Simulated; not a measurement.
A plane-wave DFT run (scalar-relativistic PAW potentials unless the input names others): input and command.

```yaml
crystal:
  lattice:
    - [5.7117999112, 5.7117999112, 5.7117999112]
    - [-5.7117999112, -5.7117999112, 5.7117999112]
    - [5.7117999112, -5.7117999112, -5.7117999112]
  atoms:
    - { symbol: Mn, position: [0.25, 0.25, 0.5], spin: 2.0 }
    - { symbol: Ca, position: [0.4989716029, 0.0010283971, 0.5] }
    - { symbol: Ca, position: [0.25, 0.4989716029, 0.2510283971] }
    - { symbol: Ca, position: [0.4989716029, 0.25, 0.2510283971] }
    - { symbol: Ca, position: [0.7520567942, 0.0010283971, 0.2510283971] }
    - { symbol: Ca, position: [0.75, 0.75, 0.5] }
    - { symbol: Ca, position: [0.0010283971, 0.4989716029, 0.5] }
    - { symbol: Ca, position: [0.25, 1.0010283971, 0.7489716029] }
    - { symbol: Ca, position: [0.25, 0.75, 0.0] }
    - { symbol: Ca, position: [0.4989716029, 0.4989716029, -0.0020567942] }
    - { symbol: Ca, position: [0.75, 0.25, 0.0] }
    - { symbol: Ca, position: [0.0010283971, 0.0010283971, 0.0020567942] }
    - { symbol: Ca, position: [0.0010283971, 0.7520567942, 0.2510283971] }
    - { symbol: Ca, position: [0.4989716029, 0.7479432058, 0.7489716029] }
    - { symbol: Ca, position: [0.7479432058, 0.4989716029, 0.7489716029] }
    - { symbol: Ca, position: [0.0010283971, 0.25, 0.7489716029] }
    - { symbol: S, position: [0.4806862706, 0.25, 0.7306862706] }
    - { symbol: S, position: [0.75, 0.0, 0.75] }
    - { symbol: S, position: [0.4806862706, 0.4806862706, 0.5] }
    - { symbol: S, position: [0.75, 0.25, 0.5] }
    - { symbol: S, position: [0.0193137294, 0.0193137294, 0.5] }
    - { symbol: S, position: [0.0, 0.75, 0.75] }
    - { symbol: S, position: [0.25, 0.4806862706, 0.7306862706] }
    - { symbol: S, position: [0.5, 0.0, 0.0] }
    - { symbol: S, position: [0.5, 0.75, 0.25] }
    - { symbol: S, position: [0.75, 0.5, 0.25] }
    - { symbol: S, position: [0.0193137294, 0.25, 0.2693137294] }
    - { symbol: S, position: [0.25, 0.0193137294, 0.2693137294] }
    - { symbol: S, position: [0.25, 0.75, 0.5] }
    - { symbol: S, position: [0.75, 0.75, 0.0] }
    - { symbol: S, position: [0.0, 0.5, 0.0] }
    - { symbol: S, position: [0.25, 0.25, 0.0] }
  host:
    lattice:
      - [0.0, 2.8558999556, 2.8558999556]
      - [2.8558999556, 0.0, 2.8558999556]
      - [2.8558999556, 2.8558999556, 0.0]
    atoms:
      - { symbol: Ca, position: [0.0, 0.0, 0.0] }
      - { symbol: S, position: [0.5, 0.5, 0.5] }
total_charge: 1
basis:
  ecutwfc: 420
  xc_grid: 2
kpoints:
  mp_grid: { grid: [0, 2, 2], shift: [0.5, 0.5, 0.5] }
hamiltonian:
  xc: pbe
scf:
  occupations: { method: gaussian, width: 0.01 }
  max_iter: 100
output:
  forces: true
  eigenvalues: true
magnetization:
  spin_polarized: true
```

```bash
dft run input.yaml --threads 4 --pin off --max-ram 6144MiB --backend cpu --events-out ev --progress --plain --runs-dir out
```

Task: Will this input run?

Result: The program refuses it, because of a mesh with a zero (kpoints.mp_grid.grid: [2, 2, 2] → [0, 2, 2]). With the sound run's settings it is accepted.

Abridged log:
```
Error: invalid value for `kpoints.mp_grid.grid`: each dimension must be in 1..=255
```